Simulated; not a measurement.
**HfBe$_{2}$: distorted cells**

Computed with DFT PBEsol, scalar-relativistic, plane waves, PAW.

Plane waves to 420 eV, a k mesh through Γ of 12×12×14 on the computed 3-atom cell and Gaussian smearing (0.10 eV); no spin polarisation.

Reference cell:

```yaml
crystal:
  lattice:
    - [3.77950, 0.00000, 0.00000]
    - [-1.88975, 3.27314, 0.00000]
    - [0.00000, 0.00000, 3.16996]
  atoms:
    - { symbol: Hf, position: [0.00000, 0.00000, 0.00000] }
    - { symbol: Be, position: [0.33333, 0.66667, 0.50000] }
    - { symbol: Be, position: [0.66667, 0.33333, 0.50000] }
```

Each variant moves atoms of this cell by the vectors given, if any (Å), and then applies a symmetric strain (tensor components, Cartesian axes). The reference cell isn't relaxed at this level. Energies are per atom at zero smearing, counted from the lowest variant. Pressure is positive in compression.

1. strain (xx yy zz yz xz xy, %) 5.47 5.47 2.47 0.00 0.00 0.00
2. strain (xx yy zz yz xz xy, %) -2.62 -2.62 -1.12 0.00 0.00 0.00
3. strain (xx yy zz yz xz xy, %) -0.89 -0.89 8.12 0.00 0.00 0.00
4. strain (xx yy zz yz xz xy, %) -0.82 -0.82 -9.82 0.00 0.00 0.00

```
result  ΔE (meV/atom) P (GPa)
     A           81.4    16.32
     B            0.0     6.45
     C           98.0   -14.77
     D           45.8    -8.92
```

(1) Which variant gave which result?

Spin–orbit coupling is left out, which can shift energies with elements as heavy as these.

Answers

(1) A is 4, B is 2, C is 1, D is 3. The pressure falls as the cell grows: from the smallest volume to the largest the variants are 4, 2, 3, 1.

Run times: 4 timed runs behind this (PBEsol single point; inputs of 3 atoms) needed 7.2 to 9.7 s of wall time each, on one thread (processor not recorded). Launch command: `dft run input.yaml --threads 1 --pin off --max-ram 1331MiB --backend cpu --events-out ev --progress --plain --runs-dir out`. The program was a development build.
